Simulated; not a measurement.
Fitting the PBEsol energy curve of LaSb

```cif
data_structure
_symmetry_space_group_name_H-M 'Fm-3m'
_symmetry_Int_Tables_number 225
_cell_length_a 6.4900
_cell_length_b 6.4900
_cell_length_c 6.4900
_cell_angle_alpha 90.000
_cell_angle_beta 90.000
_cell_angle_gamma 90.000
_cell_volume 273.36
loop_
_atom_site_label
_atom_site_type_symbol
_atom_site_symmetry_multiplicity
_atom_site_Wyckoff_symbol
_atom_site_fract_x
_atom_site_fract_y
_atom_site_fract_z
_atom_site_occupancy
La1 La 4 a 0.00000 0.00000 0.00000 1
Sb1 Sb 4 b 0.50000 0.00000 0.00000 1
```

The cell was scaled at fixed shape and fractions and run with an electronic-structure code, all-electron LAPW, scalar-relativistic; PBEsol, k mesh 7 × 7 × 7 on the cell of 2 atoms, fermi-dirac occupations of 0.05 eV, no spin polarisation, no spin-orbit coupling. Energies are those that the program minimises, any entropy of the smearing included. For a metal such a mesh isn't converged to the digits shown.

```csv
V (Å³/atom),energy over the lowest row (meV/atom)
32.1197,12.79
32.8031,3.57
33.4865,0.00
34.1699,1.53
34.8533,?
35.5367,17.90
36.2201,31.84
```

Problem. Fit the third-order Birch-Murnaghan form, give V0, B0 and B′, and predict the energy left open.

Solution. With y = (V0/V)^(2/3), E = E0 + (9 V0 B0/16) [(y - 1)³ B′ + (y - 1)² (6 - 4y)]. Least squares through the rows shown give V0 = 33.6117 Å³/atom, E0 = -0.08 meV, B0 = 57.57 GPa (1 eV/Å³ = 160.218 GPa) and B′ = 4.22, with a largest miss of 0.01 meV. At V = 34.8533 the form with these constants gives 7.66 meV; the run gave 7.66 meV an atom.

The PBEsol equation of state behind this (2 atoms in its input) needed 61 s of wall time on 2 threads of AMD EPYC 7571. The host was shared, and the program was a development build.
